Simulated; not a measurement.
What does this script print? It uses an electronic-structure code through its Python package.

`ybo.py`
```python
import warnings

import dft
from ase import Atoms
from ase.neighborlist import neighbor_list
import numpy as np


def main() -> None:
    warnings.simplefilter("ignore", dft.DeckWarning)

    atoms = Atoms(
        ["Yb", "O"],
        scaled_positions=[
            (0.0, 0.0, 0.0),
            (0.5, 0.5, 0.5),
        ],
        cell=[
            (0.0, 2.43, 2.43),
            (2.43, 0.0, 2.43),
            (2.43, 2.43, 0.0),
        ],
        pbc=True,
    )
    atoms.rattle(stdev=0.025, seed=88)
    ybo = dft.Crystal.from_ase(atoms)

    setup = (
        ybo.calculation()
        .functional("lda")
        .basis(260)
        .kpoints(spacing=0.38)
        .occupations("Fermi-Dirac", width=0.3)
        .mixing("msr1", preconditioner="local_kerker")
        .eigensolver("auto", full_accuracy=True)
        .scf(tolerance=1e-05)
        .relax(force_tolerance=0.001)
    )
    steps = []


    def collect(event):
        if event["event"] == "relax_step":
            steps.append(event["data"])


    out = setup.session().plan().execute(on_event=collect)
    data = out.report
    print("step   energy (eV)     max force (eV/A)  SCF")
    for s in steps:
        print(f"{s['step']:4d} {s['lagrangian_ev']:15.5f} {s['allowed_force_max_ev_ang']:12.4f} {s['n_scf']:5d}")

    first, last = steps[0], steps[-1]
    symbols = [site.symbol for site in out.lattice.sites]
    print(f"energy gained {first['lagrangian_ev'] - last['lagrangian_ev']:.4f} eV in {len(steps) - 1} steps")

    print("relaxed fractional positions")
    for site in out.lattice.sites:
        print(f"  {site.symbol:2s}", " ".join(f"{v % 1:8.5f}" for v in np.round(site.position_frac, 5)))

    final = Atoms(symbols, positions=last["positions_ang"], cell=out.lattice.cell_ang, pbc=True)
    i, j, d = neighbor_list("ijd", final, 4.0)
    for atom in range(len(final)):
        near = np.argsort(np.where(i == atom, d, np.inf))[:4]
        print(f"{symbols[atom]}{atom}:", ", ".join(f"{symbols[j[m]]} {d[m]:.3f}" for m in near if i[m] == atom))

    print(f"free energy      {data['free_energy_ev']:.5f} eV")
    print(f"per atom         {data['free_energy_ev'] / len(out.lattice.sites):.5f} eV")
    print(f"SCF iterations   {data['n_iterations']}  (converged: {data['converged']})")


if __name__ == "__main__":
    main()
```

Output of `python ybo.py`:
```text
step   energy (eV)     max force (eV/A)  SCF
   1    -14117.29025       0.1568     8
   2    -14117.29236       0.0403     5
   3    -14117.29249       0.0009     3
energy gained 0.0022 eV in 2 steps
relaxed fractional positions
  Yb  0.01300  0.99705  0.00385
  O   0.51299  0.49706  0.50384
Yb0: O 2.430, O 2.430, O 2.430, O 2.430
O1: Yb 2.430, Yb 2.430, Yb 2.430, Yb 2.430
free energy      -14117.29249 eV
per atom         -7058.64625 eV
SCF iterations   3  (converged: True)
```

Caveats:
- The settings weren't tested for convergence.
- The cutoff lies under the one recommended for these potentials.
- Semilocal functionals put the nearly full 4f shell of Yb too close to the Fermi level.
- Energies along a relaxation are free energies. A last row that repeats the one before re-solves the same geometry more tightly.
- A Fermi-Dirac width this large means warm electrons, whose thermal share enters the free energy.
- The program warned that this SCF threshold is loose for forces or stresses.
- The structure is a deposited one; some such entries were measured under pressure or heat, so a shift against it needn't be the functional's error alone.
- The script silences the warnings on its input, which a real study should read.
- Timing: 4.8 s on 1 thread of Intel(R) Xeon(R) 6975P-C (Granite Rapids), with other jobs on the host, peak memory 0.43 GiB.

(Lines on the test bed's own set-up are left out of the output.)
